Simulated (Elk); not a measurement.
# Energy loss in NaH (Fm-3m) at finite momentum

```
CELL_PARAMETERS angstrom
0.00000 2.44000 2.44000
2.44000 0.00000 2.44000
2.44000 2.44000 0.00000
ATOMIC_POSITIONS crystal
Na 0.00000 0.00000 0.00000
H 0.50000 0.50000 0.50000
```

The conventional cell has a = 4.880 Å, b = 4.880 Å, c = 4.880 Å, α = 90.00°, β = 90.00°, γ = 90.00°. Na (atom 1) is surrounded by 6 H at 2.44 Å. Around H (atom 2) lie 6 Na at 2.44 Å.

Unless marked otherwise, the numbers come from PBEsol, all-electron APW+lo in Elk 11.2.3 with local patches, scalar-relativistic. k mesh 8×8×8, line width of 0.136 eV, RKmax 7.5. Cell and positions are as listed in the database, not relaxed.

Random-phase approximation with local fields up to 2.2 bohr⁻¹ and an energy cutoff (emaxrf) of 31 eV, q along [110], window to 20 eV, curves smoothed by a further Gaussian of 0.3 eV.

Q: Where does the highest loss peak inside the window lie at each momentum transfer?

A: 

```
q (Å⁻¹)  peak (eV)  height
  0.455      11.96    1.28
  0.910      14.78    1.05
  1.366      16.04    0.71
```

The highest peak can change from one feature to another as q grows.

Q: Tabulate −Im 1/ε(q, E).

A: 

```
E (eV)  q = 0.46  q = 0.91  q = 1.37
   0.6     0.001     0.001     0.001
   1.0     0.002     0.001     0.001
   1.4     0.002     0.002     0.001
   1.8     0.003     0.002     0.002
   2.2     0.004     0.003     0.002
   2.6     0.005     0.004     0.003
   3.0     0.006     0.005     0.004
   3.4     0.008     0.006     0.005
   3.8     0.011     0.009     0.008
   4.2     0.015     0.013     0.015
   4.6     0.030     0.022     0.039
   5.0     0.064     0.050     0.086
   5.4     0.112     0.100     0.124
   5.8     0.170     0.150     0.151
   6.2     0.235     0.198     0.212
   6.6     0.296     0.248     0.265
   7.0     0.368     0.285     0.252
   7.4     0.451     0.334     0.237
   7.8     0.545     0.373     0.258
   8.2     0.697     0.483     0.308
   8.6     0.911     0.608     0.375
   9.0     0.985     0.582     0.373
   9.4     0.913     0.604     0.316
   9.8     1.075     0.716     0.349
  10.2     1.202     0.766     0.435
  10.6     1.182     0.672     0.433
  11.0     1.159     0.601     0.422
  11.4     1.154     0.530     0.395
  11.8     1.269     0.612     0.359
  12.2     1.252     0.749     0.310
  12.6     1.129     0.784     0.251
  13.0     0.936     0.841     0.250
  13.4     0.813     0.873     0.392
  13.8     0.819     0.808     0.583
  14.2     0.800     0.868     0.654
  14.6     0.767     1.030     0.523
  15.0     0.675     1.019     0.387
  15.4     0.539     0.807     0.464
  15.8     0.430     0.655     0.668
  16.2     0.337     0.639     0.692
  16.6     0.287     0.555     0.562
  17.0     0.271     0.421     0.448
  17.4     0.227     0.321     0.455
  17.8     0.178     0.271     0.498
  18.2     0.151     0.261     0.473
  18.6     0.132     0.255     0.427
  19.0     0.140     0.265     0.394
  19.4     0.147     0.224     0.380
  19.8     0.138     0.182     0.416
```

Known limits: semilocal gaps are low, and what follows the gap (onsets, screening, light masses) shifts with it; this read-out of Elk was held against a second program or published values on a few crystals only; spectra summed at the mesh points alone; local fields cut at few waves; the k mesh is coarse, so small wiggles aren't features, and a higher peak can lie above the window.

Time and hardware: 3 timed runs behind this (inputs of 2 atoms) needed 22 to 23 s of wall time each, on one thread of Arm Neoverse V2. Launch command: `OMP_NUM_THREADS=1 elk`. The hosts were shared, so the times are rough.
